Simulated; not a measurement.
Sb: the effect of functional

Sb:

```
Sb
1.0
    -1.57654    1.57654    2.71194
     1.57654   -1.57654    2.71194
     1.57654    1.57654   -2.71194
Sb
1
Direct
  0.00000 0.00000 0.00000
```

This isn't the form of Sb at room conditions, which is rhombohedral.

Alike in all runs:

- Program: an electronic-structure code
- Task: equation of state
- Potentials or basis: all-electron LAPW, scalar-relativistic
- Basis error allowed: 0.001 eV/atom
- k mesh: 12 × 12 × 12
- Occupations: fermi-dirac, width 0.05 eV
- Spin: no spin polarisation

Task: One run gave: V0 of scaled cells 26.44 Å³/atom; B0 68 GPa. Which functional did it use?
A. LDA
B. PBEsol
C. r2SCAN

Result: B.

```tsv
functional	V0 of scaled cells (Å³/atom)	B0 (GPa)
LDA	25.98	71
PBEsol	26.44	68
r2SCAN	27.48	61
```

Caveats: the cell was scaled at fixed shape and fractional positions, which overstates the stiffness of a crystal with free parameters, most of all of layers and chains.

Not every run made on this cell is shown here.

Wall-clock times: PBEsol equation of state, 70 s; LDA equation of state, 71 s; r2SCAN equation of state, 90 s. They ran on one thread of Intel Xeon Platinum 8488C (Sapphire Rapids). The times give a sense of scale, and aren't a controlled comparison. The hosts were shared, and the program was a development build.
